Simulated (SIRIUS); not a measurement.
**Ac under changes of volume**

One of the cells (38.201 Å³/atom); the others are scaled copies at fixed shape and fractional positions:

```
CELL_PARAMETERS angstrom
0.00000 2.67309 2.67309
2.67309 0.00000 2.67309
2.67309 2.67309 0.00000
ATOMIC_POSITIONS crystal
Ac 0.00000 0.00000 0.00000
```

```yaml
Program: SIRIUS 7.12.0
Functional: PBE
Potentials_or_basis: PseudoDojo 0.4.1 PBE standard (scalar relativistic) with in-house actinide files
Cutoff: 871 eV
Density_cutoff: 3483 eV
k_mesh: 9 × 9 × 9
Occupations: fermi-dirac, width 0.05 eV
Spin: no spin polarisation
```

| volume (Å³/atom) | energy over the lowest point (meV/atom) | pressure (GPa) |
| --- | --- | --- |
| 35.953 | ? | ? |
| 36.702 | 101.92 | 7.1 |
| 38.201 | 43.86 | 5.5 |
| 38.950 | 20.37 | 4.8 |
| 39.699 | 0.00 | 4.1 |

What does the run at 35.953 Å³/atom give?

Energy over the lowest point 137.34 meV/atom; pressure 8.0 GPa.

Worked out: A Birch-Murnaghan fit of order 2 (a polynomial in V^(-2/3)) to the other rows has no minimum within the range. It gives 137.04 meV/atom at 35.953 Å³/atom, against the run's 137.34, and -dE/dV = 8.0 GPa, against 8.0.

Energies are extrapolated to zero smearing.

Time and hardware: 5 timed runs behind this (PBE single point) took 51 to 88 s of wall time each (median 58 s), on one thread of Intel Xeon Platinum 8375C (Ice Lake). The hosts were shared with other jobs, which can slow a run.
